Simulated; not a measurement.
A relaxation computed with an electronic-structure code, from input to last step.

```yaml
crystal:
  lattice:
    - [4.5066029263, 0.0, 0.0]
    - [-2.2533014631, 3.9028326189, 0.0]
    - [0.0, 0.0, 8.5106225596]
  atoms:
    - { symbol: Ba, position: [0.0, 0.0, 0.0] }
    - { symbol: Ba, position: [0.0, 0.0, 0.5] }
    - { symbol: Ag, position: [0.3333333333, 0.6666666667, 0.75] }
    - { symbol: Ag, position: [0.6666666667, 0.3333333333, 0.25] }
    - { symbol: As, position: [0.3333333333, 0.6666666667, 0.25] }
    - { symbol: As, position: [0.6666666667, 0.3333333333, 0.75] }
basis:
  ecutwfc: 420
kpoints:
  mp_grid: { grid: [9, 9, 4] }
hamiltonian:
  xc: pbe
scf:
  occupations: { method: gaussian, width: 0.1 }
output:
  forces: true
  stress: true
  eigenvalues: true
relax:
  adjacent_minimum: "off"
  f_tol: 0.01
  max_steps: 30
  cell: { stress_tol: 0.1, fix: [volume] }
```

```bash
dft run input.yaml --threads 1 --pin off --max-ram 2560MiB --backend cpu --events-out ev --progress --plain --runs-dir out
```

Method: DFT PBE, scalar-relativistic, plane waves, PAW.

The volume is held at 0.88 times that of the relaxed cell.

Of 3 frames 3 are shown, positions in Å and forces in eV/Å; the SCF threshold varies from step to step. Steps run on the plane waves of an earlier cell, with a Pulay correction in the pressure. The basis is chosen afresh for the last frame, the zero of the energies, and at times for earlier ones too; energy and pressure step there, also at an unchanged geometry.

```xyz
6
Lattice="4.5066 0.0000 0.0000 -2.2533 3.9028 0.0000 0.0000 0.0000 8.5106" Properties=species:S:1:pos:R:3:forces:R:3 pbc="T T T" step=1 free_energy_over_end_meV_per_atom=0.65 pressure_GPa=7.47
Ba    0.0000    0.0000    0.0000    0.0000    0.0000    0.0000
Ba    0.0000    0.0000    4.2553    0.0000    0.0000    0.0000
Ag    0.0000    2.6019    6.3830    0.0000    0.0000    0.0000
Ag    2.2533    1.3009    2.1277    0.0000    0.0000    0.0000
As    0.0000    2.6019    2.1277    0.0000    0.0000    0.0000
As    2.2533    1.3009    6.3830    0.0000    0.0000    0.0000
6
Lattice="4.5266 0.0000 0.0000 -2.2633 3.9201 0.0000 0.0000 0.0000 8.4356" Properties=species:S:1:pos:R:3:forces:R:3 pbc="T T T" step=2 free_energy_over_end_meV_per_atom=0.00 pressure_GPa=7.24
Ba    0.0000    0.0000    0.0000    0.0000    0.0000    0.0000
Ba    0.0000    0.0000    4.2178    0.0000    0.0000    0.0000
Ag    0.0000    2.6134    6.3267    0.0000    0.0000    0.0000
Ag    2.2633    1.3067    2.1089    0.0000    0.0000    0.0000
As    0.0000    2.6134    2.1089    0.0000    0.0000    0.0000
As    2.2633    1.3067    6.3267    0.0000    0.0000    0.0000
6
Lattice="4.5266 0.0000 0.0000 -2.2633 3.9201 0.0000 0.0000 0.0000 8.4356" Properties=species:S:1:pos:R:3:forces:R:3 pbc="T T T" step=3 free_energy_over_end_meV_per_atom=0.00 pressure_GPa=7.24
Ba    0.0000    0.0000    0.0000    0.0000    0.0000    0.0000
Ba    0.0000    0.0000    4.2178    0.0000    0.0000    0.0000
Ag    0.0000    2.6134    6.3267    0.0000    0.0000    0.0000
Ag    2.2633    1.3067    2.1089    0.0000    0.0000    0.0000
As    0.0000    2.6134    2.1089    0.0000    0.0000    0.0000
As    2.2633    1.3067    6.3267    0.0000    0.0000    0.0000
```

It took 64 s on 1 thread of Arm Neoverse V1, with other jobs on the host, peak memory 0.55 GiB.